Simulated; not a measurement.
Relativistic treatment of YHg

```yaml
crystal:
  lattice:
    - [3.68200, 0.00000, 0.00000]
    - [0.00000, 3.68200, 0.00000]
    - [0.00000, 0.00000, 3.68200]
  atoms:
    - { symbol: Y, position: [0.50000, 0.50000, 0.50000] }
    - { symbol: Hg, position: [0.00000, 0.00000, 0.00000] }
```

Atom numbers follow the list: Y1, Hg2.

The cell is COD entry 1523310, as deposited and not checked against the literature; nothing was relaxed.

Spin polarisation is left out, and whether a magnetic state lies lower isn't shown here.

One fixed cell is solved with PBE by all-electron LAPW under different relativistic treatments. Pressure is positive in compression.

Numerical set-up: a Γ-centred 11×11×11 k mesh, Fermi–Dirac smearing of 0.08 eV, basis error target 0.25 meV/atom, no spin polarisation.

(1) Order the settings by the pressure that they give at this fixed cell, lowest first.
A. with spin–orbit coupling
B. non-relativistic
C. scalar-relativistic

## Answers

(1) A (1.86 GPa), C (2.56 GPa), B (10.54 GPa).

Time and hardware: 3 timed runs behind this (inputs of 2 atoms) took 29 s to 5.4 min of wall time each, on one thread of Arm Neoverse V1 (where recorded). Some hosts were shared with other jobs. The program was a development build.
